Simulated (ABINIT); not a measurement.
Runs of ABINIT 10.8.3 (patched build) on Li2O. The structure is cubic, space group Fm-3m (No. 225). The conventional cell has a = 4.654 Å, b = 4.654 Å, c = 4.654 Å, α = 90.00°, β = 90.00°, γ = 90.00°. O (site symmetry m-3m) is surrounded by 8 Li at 2.02 Å. Li (site symmetry -43m) has 4 O at 2.02 Å as nearest neighbours. The cell comes from a database or a generator and needn't be the stable form of this composition.

| task | level | potentials or basis | k mesh | cutoff (eV) | fine-grid cutoff | mesh quality | gap on the mesh (eV) | pressure (GPa) |
| --- | --- | --- | --- | --- | --- | --- | --- | --- |
| single point | PBEsol | JTH PAW PBE v2.0 | 8 × 8 × 8 | 626 | 1224.51 eV | not flagged | 4.78 | -4.0 |
| band structure | BLYP | JTH PAW PBE v2.0 | 10 × 10 × 10 | 626 | 1224.51 eV | not flagged | 5.25 | -0.7 |
| band structure | PBE | PseudoDojo NC SR PBE v0.4.1 standard | 10 × 10 × 10 | 1143 | - | not flagged | 4.96 | (a) |
| single point | PBEsol | JTH PAW PBE v2.0 | 4 × 4 × 4 | 626 | 1224.51 eV | coarse | (b) | -4.0 |

Alike in all rows: no spin polarisation; cell as given; smearing fermi-dirac 0.05 eV.

Problem. Estimate the missing entries.

Solution. (a) -1.6; (b) 4.77.

Caveats: some runs use coarse meshes; the PAW data sets were made with another functional, which shifts forces and pressure a little (some runs).

A k mesh can miss the band edges.

Wall time of the runs with 3 atoms in the input: PBEsol single point (2 runs), 9.8 to 19 s each; BLYP band structure, 41 s; PBE band structure, 90 s. They ran on one thread of Arm Neoverse V1 or Intel Xeon Platinum 8488C (Sapphire Rapids). Launch command: `abinit run.abi > log 2>&1`. This isn't a like-for-like benchmark. The hosts were shared, so the times are rough.
